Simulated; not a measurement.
SrAs2Ru2:

```xyz
5
Lattice="-2.0874 2.0874 5.7005 2.0874 -2.0874 5.7005 2.0874 2.0874 -5.7005" Properties=species:S:1:pos:R:3 pbc="T T T"
Ru    0.0000    2.0874    2.8502
Ru    2.0874    0.0000    2.8502
Sr    0.0000    0.0000    0.0000
As    0.0000    0.0000    4.0676
As    0.0000    0.0000    7.3334
```

The cell is a database's computed one.

Base run:

| Property | Result |
| --- | --- |
| Program | unnamed code |
| Functional | PBEsol |
| Potentials or basis | built-in PAW |
| Cutoff | 420 eV (not typed: the program's choice for these potentials) |
| k mesh | 9 × 9 × 9 |
| Occupations | fermi-dirac, width 0.05 eV |
| Spin | no spin polarisation |

Its results: band gap on the k mesh none (metal or under the smearing width); pressure -2.6 GPa; largest force 0.045 eV/Å.

**Question.** The run is repeated on the same cell with these changes: functional from PBEsol to LDA. What comes out?

**Answer.** Band gap on the k mesh none (metal or under the smearing width); pressure -5.5 GPa; largest force 0.176 eV/Å.

LDA binds more tightly than PBEsol, so the same cell stands under less pressure.

Caveats: the PAW data sets come from PBE, with cores solved anew for the run's functional, which leaves a small shift of forces and pressure.

Wall-clock times with 5 atoms in the input: LDA band structure, 9.9 s; PBEsol band structure, 10 s. They ran on 2 threads of Intel Xeon 6975P-C (Granite Rapids). The times give a sense of scale, and aren't a controlled comparison. The hosts were shared, and the program was a development build.
